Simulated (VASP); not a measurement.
Input of a VASP 6.6.1 run:

File INCAR:

```
SYSTEM = HfH2
PREC = Accurate
ENCUT = 500
EDIFF = 1E-6
ISMEAR = 0
SIGMA = 0.05
LREAL = .FALSE.
LASPH = .TRUE.
NELM = 80
ALGO = Normal
ISIF = 2
LWAVE = .FALSE.
LCHARG = .FALSE.
GGA = PE
NBANDS = 10
```

File KPOINTS:

```
Automatic mesh
0
G
  11 11 11
  0 0 0
```

Contents of POSCAR:

```
HfH2
3.2868
   -0.529086041134      0.529086041134      0.663411220640
    0.529086041134     -0.529086041134      0.663411220640
    0.529086041134      0.529086041134     -0.663411220640
Hf H
1 2
Direct
    0.0000000000      0.0000000000      0.0000000000
    0.2500000000      0.7500000000      0.5000000000
    0.7500000000      0.2500000000      0.5000000000
```

Potentials or basis: VASP PAW PBE potentials, release 64 (Hf, H).

Command:

```sh
$ cat potpaw_PBE.64/Hf/POTCAR potpaw_PBE.64/H/POTCAR > POTCAR
$ mpirun -np 1 vasp_std > vasp.out
```

Task: Predict the pressure.

Result: -1.6 GPa.

Task: Predict the band gap on the k mesh.

Result: None (metal or under the smearing width).

Stress tensor (GPa, compression positive):
```
-1.44  0.00  0.00
 0.00 -1.44  0.00
 0.00  0.00 -2.01
```

The run has no spin-orbit coupling, so splittings on Hf are missing.

Cost: the PBE single point behind this (3 atoms in its input) needed 8.7 s of wall time on one MPI rank of Intel Xeon 6975P-C (Granite Rapids). The host was shared, so the time is rough.
